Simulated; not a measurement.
What does this script print? It uses the DFT code, driven from Python.

Input file `POSCAR_ti3inc`:
```text
Ti3InC
1.0
   4.23556108    0.00000000    0.00000000
   0.00000000    4.23556108    0.00000000
   0.00000000    0.00000000    4.23556108
Ti In C
3 1 1
Direct
   0.50000000    0.50000000    0.00000000
   0.50000000    0.00000000    0.50000000
   0.00000000    0.50000000    0.50000000
   0.00000000    0.00000000    0.00000000
   0.50000000    0.50000000    0.50000000
```

Script `smear_ti3inc.py`:
```python
import warnings

import dft as az
from ase.io import read


def main() -> None:
    warnings.simplefilter("ignore", az.DeckWarning)

    atoms = read("POSCAR_ti3inc", format="vasp")
    structure = az.Crystal.from_ase(atoms)

    job = (
        structure.calculation()
        .kpoints(5, 5, 5)
        .pseudopotentials("paw")
    )

    rows = []
    for value in [0.5, 0.3, 0.2, 0.1]:
        summary = job.occupations("gaussian", width=value).run(threads=1, backend="cpu").report
        rows.append((value, summary["free_energy_ev"] / len(summary["lattice"]["sites"]), summary["n_iterations"], summary["n_kpoints"]))

    print("  width (eV)   F/atom (eV)    iterations      k-points")
    for row in rows:
        print(f"{str(row[0]):>12s}  {row[1]:12.5f}  {row[2]:12d}  {row[3]:12d}")

    for row in rows[:-1]:
        shift = 1000 * (row[1] - rows[-1][1])
        print(f"{row[0]}: {shift:+.2f} meV/atom" + ("  (within 2 meV)" if abs(shift) < 2 else ""))


if __name__ == "__main__":
    main()
```

```console
$ python smear_ti3inc.py
  width (eV)   F/atom (eV)    iterations      k-points
         0.5   -2670.16300             6            10
         0.3   -2670.13329             6            10
         0.2   -2670.12441             6            10
         0.1   -2670.11841             6            10
0.5: -44.59 meV/atom
0.3: -14.88 meV/atom
0.2: -5.99 meV/atom
```

Going from 0.1 to 0.5 eV changes F by -44.6 meV an atom. With this scheme F falls roughly as the square of the width; the report's estimate for zero width (energy_sigma0_ev) moves by only +0.5 meV.

Notes:
- For a metal this k-point mesh is coarse: on a finer one energies can move by several to tens of meV an atom and pressures by half a GPa or more, differences at one mesh by less.
- The free energy holds a sizeable smearing term, which stands for no physical temperature.
- The narrowest width needs the finest mesh, so the last row is no converged reference.
- No functional is typed, so the default, PBE, holds.
- The structure comes from a database of computed cells and needn't be a stable or known phase.
- Finished in 5.6 s on 1 thread of Arm Neoverse V2, on a shared host, peak memory 0.44 GiB.

(Lines on the test bed's own set-up are left out of the output.)
